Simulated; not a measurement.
The system is Ti3Nb.

```
Nb Ti
1.0
    -1.97757    1.97757    4.49151
     1.97757   -1.97757    4.49151
     1.97757    1.97757   -4.49151
Nb Ti
1 3
Direct
  0.00000 0.00000 0.00000
  0.50000 0.50000 0.00000
  0.25000 0.75000 0.50000
  0.75000 0.25000 0.50000
```

The cell comes from a database or a generator and needn't be the stable form of this composition.

* Program: an electronic-structure code
* Task: single point
* Functional: PBE
* Potentials or basis: built-in PAW
* Cutoff: 420 eV (not typed: the program's choice for these potentials)
* k mesh: 9 × 9 × 9
* Occupations: fermi-dirac, width 0.05 eV
* Spin: no spin polarisation

On this cell: pressure -0.3 GPa; largest force under 0.003 eV/Å; band gap on the k mesh none (metal or under the smearing width).

The same run follows on a disturbed copy (atoms moved at random, drawn with an rms of 0.05 Å):

```
Nb Ti
1.0
    -1.97757    1.97757    4.49151
     1.97757   -1.97757    4.49151
     1.97757    1.97757   -4.49151
Nb Ti
1 3
Direct
  0.00233 0.99366 0.99193
  0.50675 0.49713 0.00225
  0.25740 0.74508 0.50036
  0.74193 0.24022 0.48388
```

Q: What does the disturbed cell give?

A: The energy (extrapolated to zero smearing) moves by +2.9 meV/atom; pressure -0.2 GPa; largest force 0.323 eV/Å; band gap on the k mesh none (metal or under the smearing width).

Forces in eV/Å, atoms in the order of the input:
```
Nb   0.105  0.099 -0.042
Ti  -0.124 -0.157  0.017
Ti  -0.054 -0.254 -0.010
Ti   0.073  0.312  0.035
```

Stress tensor (GPa, compression positive):
```
 0.03  0.03  0.02
 0.03  0.02 -0.05
 0.02 -0.05 -0.62
```

Of two timed runs behind this (PBE single point; inputs of 4 atoms), the shorter took 7.6 s of wall time and the longer 37 s, on 2 threads of Intel Xeon at 2.8 GHz (Skylake/Cascade Lake). Launch command: `dft run input.yaml --threads 2 --pin off --max-ram 5120MiB --backend cpu --events-out ev --progress --plain --runs-dir out`. The hosts were shared with other jobs. The program was a development build.
